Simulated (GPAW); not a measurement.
# Cu2O (Cuprite) (Pn-3m) in GPAW: a series of runs

The runs below take Cu2O (Cuprite) through band structure, with PBE, LDA.

Program: GPAW 26.7.0. These are calculated values, not measurements. Logs are shortened: lines on timing, memory, paths and dates and some standing lists are left out, and cuts for length are marked. The log counts tension as positive stress, the text compression.

**What was measured.**

“Importance of surface oxygen vacancies for ultrafast hot carrier relaxation and transport in Cu2O”, 2021, arxiv:2103.03167 quotes, for a bulk crystal of Cu2O: band gap 2.17 eV (direct).

The results are compared with them further down.

### 1 Starting point

The structure is cubic, space group Pn-3m (No. 224). Conventional cell: a = 4.260 Å, b = 4.260 Å, c = 4.260 Å, α = 90.00°, β = 90.00°, γ = 90.00°. Around Cu (site symmetry -3m) lie 2 O at 1.84 Å. Around O (site symmetry -43m) lie 4 Cu at 1.84 Å.

### 2 Band structure, PBE

run.py

```python
from ase.dft.bandgap import bandgap
from ase.io import read, write
from ase.units import GPa
from gpaw import GPAW, PW, setup_paths

setup_paths.insert(0, '.')

atoms = read('Cu2O.cif')

calc = GPAW(mode=PW(800),
            xc='PBE',
            kpts={'size': (5, 5, 5), 'gamma': True},
            occupations={'name': 'fermi-dirac', 'width': 0.05},
            setups={'Cu': 'jth', 'O': 'jth'},
            nbands=-23,
            convergence={'density': 1e-05, 'energy': 1e-05},
            maxiter=150,
            txt='gpaw.txt')
atoms.calc = calc
energy = atoms.get_potential_energy()
forces = atoms.get_forces()
stress = atoms.get_stress()
calc.write('gs.gpw')
write('result.traj', atoms)
print(f'Energy: {energy:.6f} eV')
print('Forces (eV/A):')
print(forces.round(4))
print('Stress (GPa):', (stress / GPa).round(3))
print('Fermi level:', round(calc.get_fermi_level(), 4), 'eV')
print(f'Gap: {bandgap(calc)[0]:.4f} eV, direct: {bandgap(calc, direct=True)[0]:.4f} eV')

path = atoms.cell.bandpath('GXMGRX,MR', npoints=60, eps=1e-4)
bs_calc = calc.fixed_density(kpts=path, symmetry='off', nbands=-36,
                             convergence={'bands': 'CBM+6.0', 'eigenstates': 1e-6}, txt='bands.txt')
bs = bs_calc.band_structure()
bs.write('bs.json')
print(f'Gap on the path: {bandgap(bs_calc)[0]:.4f} eV')
```

Cu2O.cif

```cif
data_Cu2O
_cell_length_a 4.26000000
_cell_length_b 4.26000000
_cell_length_c 4.26000000
_cell_angle_alpha 90.00000000
_cell_angle_beta 90.00000000
_cell_angle_gamma 90.00000000
_space_group_name_H-M_alt 'Pn-3m'
_space_group_name_Hall 'P 4n 2 3 -1n'
_space_group_IT_number 224
loop_
_space_group_symop_operation_xyz
'x,y,z'
'-y+1/2,x+1/2,z+1/2'
'-x,-y,z'
'y+1/2,-x+1/2,z+1/2'
'x,-y,-z'
'-y+1/2,-x+1/2,-z+1/2'
'-x,y,-z'
'y+1/2,x+1/2,-z+1/2'
'z,x,y'
'z+1/2,-y+1/2,x+1/2'
'z,-x,-y'
'z+1/2,y+1/2,-x+1/2'
'-z,x,-y'
'-z+1/2,-y+1/2,-x+1/2'
'-z,-x,y'
'-z+1/2,y+1/2,x+1/2'
'y,z,x'
'x+1/2,z+1/2,-y+1/2'
'-y,z,-x'
'-x+1/2,z+1/2,y+1/2'
'-y,-z,x'
'-x+1/2,-z+1/2,-y+1/2'
'y,-z,-x'
'x+1/2,-z+1/2,y+1/2'
'-x+1/2,-y+1/2,-z+1/2'
'y,-x,-z'
'x+1/2,y+1/2,-z+1/2'
'-y,x,-z'
'-x+1/2,y+1/2,z+1/2'
'y,x,z'
'x+1/2,-y+1/2,z+1/2'
'-y,-x,z'
'-z+1/2,-x+1/2,-y+1/2'
'-z,y,-x'
'-z+1/2,x+1/2,y+1/2'
'-z,-y,x'
'z+1/2,-x+1/2,y+1/2'
'z,y,x'
'z+1/2,x+1/2,-y+1/2'
'z,-y,-x'
'-y+1/2,-z+1/2,-x+1/2'
'-x,-z,y'
'y+1/2,-z+1/2,x+1/2'
'x,-z,-y'
'y+1/2,z+1/2,-x+1/2'
'x,z,y'
'-y+1/2,z+1/2,x+1/2'
'-x,z,-y'
loop_
_atom_site_label
_atom_site_type_symbol
_atom_site_symmetry_multiplicity
_atom_site_Wyckoff_symbol
_atom_site_fract_x
_atom_site_fract_y
_atom_site_fract_z
_atom_site_occupancy
Cu1 Cu 4 b 0.7500000000 0.2500000000 0.7500000000 1
O1 O 2 a 0.5000000000 0.5000000000 0.5000000000 1
```

Potentials or basis: JTH PAW 2.0, PBE, pw.

Started as:

```console
$ OMP_NUM_THREADS=1 python run.py
```

gpaw.txt:

```text
__  _  _
 | _ |_)|_||  |
 |__||  | ||/\| - 26.7.0

Input parameters:
  mode=PW(ecut=800.0),
  convergence={'density': 1e-05, 'energy': 1e-05},
  kpts=MonkhorstPack(size=(5, 5, 5), gamma=True),
  maxiter=150,
  nbands=-23,
  occupations=Occupations(name='fermi-dirac', width=0.05),
  setups={'Cu': 'jth', 'O': 'jth'},
  xc=XC(name='PBE')

Diagonalizing LCAO Hamiltonian
Converting LCAO to pw mode
    .---------.
   /|         |
  / | Cu      |
 *  |         |
 |  |  O CuCu |
 |  .---------.
 | /Cu       /
 |/         /
 O---------*

Atoms  # Å, Bohr magnetons
|   | symbol |        x |        y |        z |    initial magnetic moments |
|---|--------|----------|----------|----------|-----------------------------|
| 0 |     Cu | 3.195000 | 1.065000 | 3.195000 | ( 0.0000,  0.0000,  0.0000) |
| 1 |     Cu | 1.065000 | 1.065000 | 1.065000 | ( 0.0000,  0.0000,  0.0000) |
| 2 |     Cu | 1.065000 | 3.195000 | 3.195000 | ( 0.0000,  0.0000,  0.0000) |
| 3 |     Cu | 3.195000 | 3.195000 | 1.065000 | ( 0.0000,  0.0000,  0.0000) |
| 4 |      O | 2.130000 | 2.130000 | 2.130000 | ( 0.0000,  0.0000,  0.0000) |
| 5 |      O | 0.000000 | 0.000000 | 0.000000 | ( 0.0000,  0.0000,  0.0000) |

Unit cell  # Å
| periodic |        x |        y |        z |  lengths |    angles |
|----------|----------|----------|----------|----------|-----------|
|      yes | 4.260000 | 0.000000 | 0.000000 | 4.260000 | 90.000000 |
|      yes | 0.000000 | 4.260000 | 0.000000 | 4.260000 | 90.000000 |
|      yes | 0.000000 | 0.000000 | 4.260000 | 4.260000 | 90.000000 |

Number of symmetries: 24
Symmetry operations  # r_c * U_cc + t_c -> r_c
|    | kind |            matrix            |
|----|------|------------------------------|
|  0 |  E   |  1, 0, 0,  0, 1, 0,  0, 0, 1 |
|  1 |  σ   |  1, 0, 0,  0, 0, 1,  0, 1, 0 |
|  2 |  σ   |  1, 0, 0,  0, 0,-1,  0,-1, 0 |
|  3 |  C2  |  1, 0, 0,  0,-1, 0,  0, 0,-1 |
|  4 |  σ   |  0, 1, 0,  1, 0, 0,  0, 0, 1 |
|  5 |  C3  |  0, 1, 0,  0, 0, 1,  1, 0, 0 |
|  6 |  C3  |  0, 1, 0,  0, 0,-1, -1, 0, 0 |
|  7 |  S4  |  0, 1, 0, -1, 0, 0,  0, 0,-1 |
|  8 |  C3  |  0, 0, 1,  1, 0, 0,  0, 1, 0 |
|  9 |  σ   |  0, 0, 1,  0, 1, 0,  1, 0, 0 |
| 10 |  S4  |  0, 0, 1,  0,-1, 0, -1, 0, 0 |
| 11 |  C3  |  0, 0, 1, -1, 0, 0,  0,-1, 0 |
| 12 |  C3  |  0, 0,-1,  1, 0, 0,  0,-1, 0 |
| 13 |  σ   |  0, 0,-1,  0, 1, 0, -1, 0, 0 |
| 14 |  S4  |  0, 0,-1,  0,-1, 0,  1, 0, 0 |
| 15 |  C3  |  0, 0,-1, -1, 0, 0,  0, 1, 0 |
| 16 |  S4  |  0,-1, 0,  1, 0, 0,  0, 0,-1 |
| 17 |  C3  |  0,-1, 0,  0, 0, 1, -1, 0, 0 |
| 18 |  C3  |  0,-1, 0,  0, 0,-1,  1, 0, 0 |
| 19 |  σ   |  0,-1, 0, -1, 0, 0,  0, 0, 1 |
| 20 |  C2  | -1, 0, 0,  0, 1, 0,  0, 0,-1 |
| 21 |  S4  | -1, 0, 0,  0, 0, 1,  0,-1, 0 |
| 22 |  S4  | -1, 0, 0,  0, 0,-1,  0, 1, 0 |
| 23 |  C2  | -1, 0, 0,  0,-1, 0,  0, 0, 1 |

BZ-sampling:
  Number of BZ points: 125
  Number of IBZ points: 10

  Monkhorst-Pack size: [5, 5, 5]
  Monkhorst-Pack shift: [0, 0, 0]

K-points  # in reciprocal-cell coordinates
|   |                                coordinates |     weight |
|---|--------------------------------------------|------------|
| 0 | (  0.00000000,   0.00000000,   0.00000000) | 0.00800000 |
| 1 | (  0.20000000,   0.00000000,   0.00000000) | 0.04800000 |
| 2 | (  0.20000000,   0.20000000,   0.00000000) | 0.09600000 |
| 3 | (  0.20000000,   0.20000000,   0.20000000) | 0.06400000 |
| 4 | (  0.40000000,   0.00000000,   0.00000000) | 0.04800000 |
| 5 | (  0.40000000,   0.20000000,   0.00000000) | 0.19200000 |
| 6 | (  0.40000000,   0.20000000,   0.20000000) | 0.19200000 |
| 7 | (  0.40000000,   0.40000000,   0.00000000) | 0.09600000 |
| 8 | (  0.40000000,   0.40000000,   0.20000000) | 0.19200000 |
| 9 | (  0.40000000,   0.40000000,   0.40000000) | 0.06400000 |

Plane wave coefficients: 4000
Cutoff: 800.0 eV

Spin-components: 1 (collinear spins)
Bands:           67
Projectors:      32
Spin-degeneracy: 2
Datatype:        complex128

Parallelization:
  kpt:    1
  domain: 1
  band:   1

Density:
  Valence electrons: 88.0
  Components: 1
  Grid points: [28 28 28]
  Charge: 0.0  # |e|

Potential:
  Grid points: [28 28 28]

species:
  Cu:
    name:    Copper
    Z:       29.0
    valence: 19
    core:    10
    charge:  0.0  # [|e|]
    compensation charges:
      type: sinc
      rc: 0.96  # [Å]
      lmax: 2
    cutoffs:
      filter: 1.06  # [Å]
      core: 0.72  # [Å]
    projectors
    | kind |    occ | energy [eV] | rcut [Å] |
    |------|--------|-------------|----------|
    |   3s |  2.000 |    -114.704 |    1.006 |
    |   4s |  1.000 |      -4.610 |    1.006 |
    |   3p |  6.000 |     -72.144 |    0.956 |
    |    p |        |      40.817 |    0.956 |
    |   3d | 10.000 |      -5.039 |    1.059 |
    |    d |        |      20.409 |    1.059 |

    Using partial waves for Cu as LCAO basis

  O:
    name:    Oxygen
    Z:       8.0
    valence: 6
    core:    2
    charge:  0.0  # [|e|]
    compensation charges:
      type: sinc
      rc: 0.64  # [Å]
      lmax: 2
    cutoffs:
      filter: 0.75  # [Å]
      core: 0.85  # [Å]
    projectors
    | kind |    occ | energy [eV] | rcut [Å] |
    |------|--------|-------------|----------|
    |   2s |  2.000 |     -23.962 |    0.749 |
    |    s |        |      27.211 |    0.749 |
    |   2p |  4.000 |      -9.031 |    0.749 |
    |    p |        |      27.211 |    0.749 |

    Using partial waves for O as LCAO basis

Reference energy: -184204.766838  # eV

eigensolver:
  PPCG
  Converge bands: occupied
  niter=2

density mixing:
  MSR1-Mixer
  Pratt-step length: 0.05
  Maximum mixing coefficient: 0.75
  Old densities: 10
  SVD Regularization: 0.005
  Good broyden scale: 1.0
  Trust region scale: 1.0
  Backstep threshold: 4.0
  History deletion threshold: 6.0
  Fourier metric: weight=20.0, sigma=0.015

occupation numbers:
  Fermi-Dirac:
    width: 0.0500  # eV

poisson solver:
  ecut: 6400.0  # eV

xc functional:
  name: PBE with 2 nearest neighbor stencil

convergence criteria:
- Maximum integral of absolute [dens]ity change: 1e-05 electrons / valence electron
- Maximum [total energy] change in last 3 cyles: 1e-05 eV / valence electron
- Maximum integral of absolute [eigenst]ate change: 4e-08 eV^2 / valence electron
maximum number of iterations: 150

SCF iterations
|iter     | |      energy | eigst |  dens |
|---------|-|-------------|-------|-------|
|iter:   1| |  -32.169238 | +0.44 |       |
|iter:   2| |  -30.884775 | -1.05 | -1.23 |
|iter:   3| |  -29.976599 | -0.60 | -1.27 |
|iter:   4| |  -27.259312 | -1.36 | -1.36 |
|iter:   5| |  -27.239680 | -2.91 | -2.06 |
|iter:   6| |  -27.230619 | -3.21 | -2.24 |
|iter:   7| |  -27.230044 | -4.55 | -2.98 |
|iter:   8| |  -27.230020c| -5.20 | -3.39 |
|iter:   9| |  -27.229985c| -5.98 | -3.81 |
|iter:  10| |  -27.229986c| -7.63c| -4.59 |
|iter:  11| |  -27.229986c| -7.55c| -4.89 |
|iter:  12| |  -27.229986c| -8.36c| -6.05c|

Converged in 12 steps
Energy contributions relative to reference atoms: (reference = -184204.766838)

Energy contributions:
  Kinetic:          34.495756
  Coulomb:         -42.074617
  Zero:              0.081521
  External:          0.000000
  Xc:              -19.732589
  Entropy:          -0.000115
  Spinorbit:         0.000000
  ----------------------------
  Free energy:     -27.230043
  Extrapolated:    -27.229986

dipole moment: (-11.517690, -11.517690, -11.517690)  # |e|*Ang

Fermi level: 4.973
Eigenvalues  # (at kpt = [0.000, 0.000, 0.000])
| band index |      eig [eV] | occ [0-2] |
|------------|---------------|-----------|
|          0 |      -107.435 |     2.000 |
|        ... |               |           |
|         36 |         2.905 |     2.000 |
|         37 |         2.905 |     2.000 |
|         38 |         3.104 |     2.000 |
|         39 |         3.104 |     2.000 |
|         40 |         3.104 |     2.000 |
|         41 |         4.665 |     1.996 |
[... 8 lines left out ...]
|         50 |        13.938 |     0.000 |
|         51 |        13.938 |     0.000 |
|        ... |               |           |
|         66 |        27.966 |     0.000 |

Gap: 0.536 eV
Transition (v -> c):
  (s=0, k=0, n=43, [0.00, 0.00, 0.00]) -> (s=0, k=0, n=44, [0.00, 0.00, 0.00])
No difference between direct/indirect transitions

Forces  # eV/Ang
|        x |        y |        z |
|----------|----------|----------|
| -0.00001 |  0.00001 | -0.00001 |  # Cu   0
|  0.00001 |  0.00001 |  0.00001 |  # Cu   1
|  0.00001 | -0.00001 | -0.00001 |  # Cu   2
| -0.00001 | -0.00001 |  0.00001 |  # Cu   3
|  0.00000 |  0.00000 |  0.00000 |  # O    4
| -0.00000 |  0.00000 |  0.00000 |  # O    5

Stress tensor  # eV/Ang^3
|         x |         y |         z |
|-----------|-----------|-----------|
| -0.018183 |  0.000000 | -0.000000 |
|  0.000000 | -0.018183 | -0.000000 |
| -0.000000 | -0.000000 | -0.018183 |

# Writing to gs.gpw (mode='')
```

Run time: 2.1 min. Hardware: 1 thread of Intel Xeon 6975P-C (Granite Rapids), shared host; peak memory 0.65 GiB.

What came out:

```
Free energy             : -27.2300 eV
Pressure                : 2.9 GPa
Band gap on the k mesh  : 0.54 eV, direct
Band gap along the path : 0.54 eV, direct
```

Levels at the corners of the path, in eV from the valence-band top:
| point | band 41 | band 42 | band 43 | band 44 | band 45 | band 46 | band 47 | band 48 |
| --- | --- | --- | --- | --- | --- | --- | --- | --- |
| Γ | -1.56 | 0.00 | 0.00 | 0.00 | 0.54 | 1.19 | 1.19 | 7.92 |
| X | -1.20 | -1.20 | -0.39 | -0.39 | 2.25 | 2.25 | 4.20 | 4.20 |
| M | -1.22 | -1.22 | -0.66 | -0.66 | 1.90 | 1.90 | 3.83 | 3.83 |
| Γ | -1.56 | 0.00 | 0.00 | 0.00 | 0.54 | 1.19 | 1.19 | 7.92 |
| R | -0.98 | -0.57 | -0.57 | -0.57 | 2.41 | 2.41 | 2.41 | 4.87 |
| X | -1.20 | -1.20 | -0.39 | -0.39 | 2.25 | 2.25 | 4.20 | 4.20 |
| M | -1.22 | -1.22 | -0.66 | -0.66 | 1.90 | 1.90 | 3.83 | 3.83 |
| R | -0.98 | -0.57 | -0.57 | -0.57 | 2.41 | 2.41 | 2.41 | 4.87 |

Caveat: the program truncates these outside data sets.

[end of part 1 of 2]
